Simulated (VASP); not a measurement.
Here is a VASP 6.6.1 calculation.

File POSCAR:

```
Si2N2O                                  
1.0
    4.4645706415     -2.7598565097      0.0000000000
    4.4645706415      2.7598565097      0.0000000000
    0.0000000000      0.0000000000      4.8669828722
  Si              N               O             
     4     4     2
Direct
     0.0260604783167670    0.3275072258990752    0.2710152116966925
     0.9739395216832329    0.6724927741009249    0.7710152116966926
     0.3275072258990752    0.0260604783167670    0.7710152116966926
     0.6724927741009249    0.9739395216832329    0.2710152116966925
     0.0946769391263338    0.3424890553361676    0.6159670330452961
     0.9053230608736662    0.6575109446638324    0.1159670330452960
     0.3424890553361676    0.0946769391263338    0.1159670330452960
     0.6575109446638324    0.9053230608736662    0.6159670330452961
     0.7891731649789019    0.2108268350210982    0.2187565205160339
     0.2108268350210982    0.7891731649789019    0.7187565205160340
```

The input INCAR.step1:

```
SYSTEM = Si2N2O
PREC     = Accurate       ! precision mode
ENCUT    = 450            ! plane-wave cutoff, eV
EDIFF    = 1E-6           ! SCF threshold, eV
ISMEAR   = 0              ! smearing method
SIGMA    = 0.02           ! smearing width, eV
LREAL    = .False.        ! projectors in reciprocal space
LASPH    = .True.         ! aspherical terms in the spheres
NELM     = 120            ! most SCF steps
ALGO     = Normal         ! electronic algorithm
ISIF     = 2              ! what is computed and relaxed
LWAVE    = .False.        ! write WAVECAR
LCHARG   = .True.         ! write CHGCAR
GGA      = PS             ! functional
NBANDS   = 35             ! bands
KPAR     = 4
```

KPOINTS.step1

```
Automatic mesh
0
Gamma
  8 8 8
  0 0 0
```

The input INCAR.step2:

```
SYSTEM = Si2N2O
PREC     = Accurate       ! precision mode
ENCUT    = 450            ! plane-wave cutoff, eV
EDIFF    = 1E-6           ! SCF threshold, eV
ISMEAR   = 0              ! smearing method
SIGMA    = 0.05           ! smearing width, eV
LREAL    = .False.        ! projectors in reciprocal space
LASPH    = .True.         ! aspherical terms in the spheres
NELM     = 120            ! most SCF steps
ALGO     = Normal         ! electronic algorithm
ISIF     = 2              ! what is computed and relaxed
LWAVE    = .False.        ! write WAVECAR
LCHARG   = .False.        ! write CHGCAR
GGA      = PS             ! functional
NBANDS   = 35             ! bands
KPAR     = 4            
ICHARG   = 11             ! starting density
```

Contents of KPOINTS.step2:

```
path GXSRAZGYX1A1TY,ZT
15
line-mode
reciprocal
 0.0000000000  0.0000000000  0.0000000000  G
 0.3458382174 -0.3458382174  0.0000000000  X

 0.3458382174 -0.3458382174  0.0000000000  X
 0.0000000000 -0.5000000000  0.0000000000  S

 0.0000000000 -0.5000000000  0.0000000000  S
 0.0000000000 -0.5000000000 -0.5000000000  R

 0.0000000000 -0.5000000000 -0.5000000000  R
 0.3458382174 -0.3458382174 -0.5000000000  A

 0.3458382174 -0.3458382174 -0.5000000000  A
 0.0000000000  0.0000000000 -0.5000000000  Z

 0.0000000000  0.0000000000 -0.5000000000  Z
 0.0000000000  0.0000000000  0.0000000000  G

 0.0000000000  0.0000000000  0.0000000000  G
-0.5000000000 -0.5000000000  0.0000000000  Y

-0.5000000000 -0.5000000000  0.0000000000  Y
-0.3458382174 -0.6541617826  0.0000000000  X1

-0.3458382174 -0.6541617826  0.0000000000  X1
-0.3458382174 -0.6541617826 -0.5000000000  A1

-0.3458382174 -0.6541617826 -0.5000000000  A1
-0.5000000000 -0.5000000000 -0.5000000000  T

-0.5000000000 -0.5000000000 -0.5000000000  T
-0.5000000000 -0.5000000000  0.0000000000  Y

 0.0000000000  0.0000000000 -0.5000000000  Z
-0.5000000000 -0.5000000000 -0.5000000000  T
```

Potentials or basis: VASP PAW PBE potentials, release 64 (Si, N, O).

Launch:

```bash
$ cat potpaw_PBE.64/Si/POTCAR potpaw_PBE.64/N/POTCAR potpaw_PBE.64/O/POTCAR > POTCAR
$ cp INCAR.step1 INCAR
$ cp KPOINTS.step1 KPOINTS
$ mpirun -np 4 vasp_std > vasp.out
$ cp INCAR.step2 INCAR
$ cp KPOINTS.step2 KPOINTS
$ mpirun -np 4 vasp_std > vasp.out
```

Task: What does it give for the band gap on the k mesh?

Result: 4.94 eV, direct.

Task: Estimate the band gap along the path.

Result: 4.94 eV, direct.

Levels at the corners of the path, in eV from the valence-band top:
```csv
point,band 20,band 21,band 22,band 23,band 24,band 25,band 26,band 27,band 28,band 29
Γ,-1.72,-1.70,-1.07,-0.86,0.00,4.94,6.32,6.38,7.17,7.81
X,-2.20,-2.10,-1.10,-0.70,-0.55,6.43,6.77,7.11,7.31,8.00
X,-2.20,-2.10,-1.10,-0.70,-0.55,6.43,6.77,7.11,7.31,8.00
S,-2.30,-1.85,-1.31,-0.72,-0.42,6.74,6.76,6.90,6.96,7.99
S,-2.30,-1.85,-1.31,-0.72,-0.42,6.74,6.76,6.90,6.96,7.99
R,-2.35,-1.48,-1.48,-0.70,-0.70,6.75,6.75,6.85,6.85,7.38
R,-2.35,-1.48,-1.48,-0.70,-0.70,6.75,6.75,6.85,6.85,7.38
A,-2.24,-1.32,-1.32,-1.04,-1.04,6.50,6.50,6.95,6.95,7.38
A,-2.24,-1.32,-1.32,-1.04,-1.04,6.50,6.50,6.95,6.95,7.38
Z,-1.94,-1.46,-1.46,-0.23,-0.23,5.70,5.70,6.27,6.27,7.17
Z,-1.94,-1.46,-1.46,-0.23,-0.23,5.70,5.70,6.27,6.27,7.17
Γ,-1.72,-1.70,-1.07,-0.86,0.00,4.94,6.32,6.38,7.17,7.81
Γ,-1.72,-1.70,-1.07,-0.86,0.00,4.94,6.32,6.38,7.17,7.81
Y,-2.40,-2.20,-0.98,-0.48,-0.26,6.23,6.53,6.96,7.29,7.34
Y,-2.40,-2.20,-0.98,-0.48,-0.26,6.23,6.53,6.96,7.29,7.34
X1,-2.20,-2.10,-1.10,-0.70,-0.55,6.43,6.77,7.11,7.31,8.00
X1,-2.20,-2.10,-1.10,-0.70,-0.55,6.43,6.77,7.11,7.31,8.00
A1,-2.24,-1.32,-1.32,-1.04,-1.04,6.50,6.50,6.95,6.95,7.38
A1,-2.24,-1.32,-1.32,-1.04,-1.04,6.50,6.50,6.95,6.95,7.38
T,-2.32,-1.59,-1.59,-0.64,-0.64,5.95,5.95,6.87,6.87,7.75
T,-2.32,-1.59,-1.59,-0.64,-0.64,5.95,5.95,6.87,6.87,7.75
Y,-2.40,-2.20,-0.98,-0.48,-0.26,6.23,6.53,6.96,7.29,7.34
Z,-1.94,-1.46,-1.46,-0.23,-0.23,5.70,5.70,6.27,6.27,7.17
T,-2.32,-1.59,-1.59,-0.64,-0.64,5.95,5.95,6.87,6.87,7.75
```

Caveat: the log is that of the step along the path at fixed density, whose energy, stress, charges and moments have no meaning.

Time and hardware: the PBEsol band structure behind this (10 atoms in its input) needed 2.2 min on 4 MPI ranks of Intel Xeon Platinum 8488C (Sapphire Rapids). The host was shared with other jobs.
